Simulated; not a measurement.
Ti3Nb:

```
Nb Ti
1.0
     9.04699    0.00000    0.00000
     0.00000    1.60600    2.41040
     0.00000   -1.60600    2.41040
Nb Ti
1 3
Direct
  0.50000 0.23464 0.23464
  0.75155 0.79134 0.79134
  0.24845 0.79134 0.79134
  0.00000 0.18267 0.18267
```

The cell comes from a database or a generator and needn't be the stable form of this composition.

Base run:

* Program: an electronic-structure code
* Functional: PBEsol
* Potentials or basis: all-electron LAPW, scalar-relativistic
* Cutoff: 215 eV (chosen from the basis error)
* Basis error allowed: 0.002 eV/atom
* k mesh: 3 × 10 × 10
* Occupations: fermi-dirac, width 0.05 eV
* Spin: no spin polarisation

Its results: pressure -4.7 GPa; largest force 0.073 eV/Å.

Q: The run is repeated on the same cell with these changes: functional from PBEsol to LDA. What comes out?

A: Pressure -8.9 GPa; largest force 0.097 eV/Å.

LDA binds more tightly than PBEsol, so the same cell stands under less pressure.

Wall times with 4 atoms in the input: PBEsol band structure, 17 s; LDA band structure, 18 s. They ran on 2 threads of AMD EPYC 9R45 (Zen 5). This isn't a like-for-like benchmark. The hosts were shared, so the times are rough. The program was a development build.
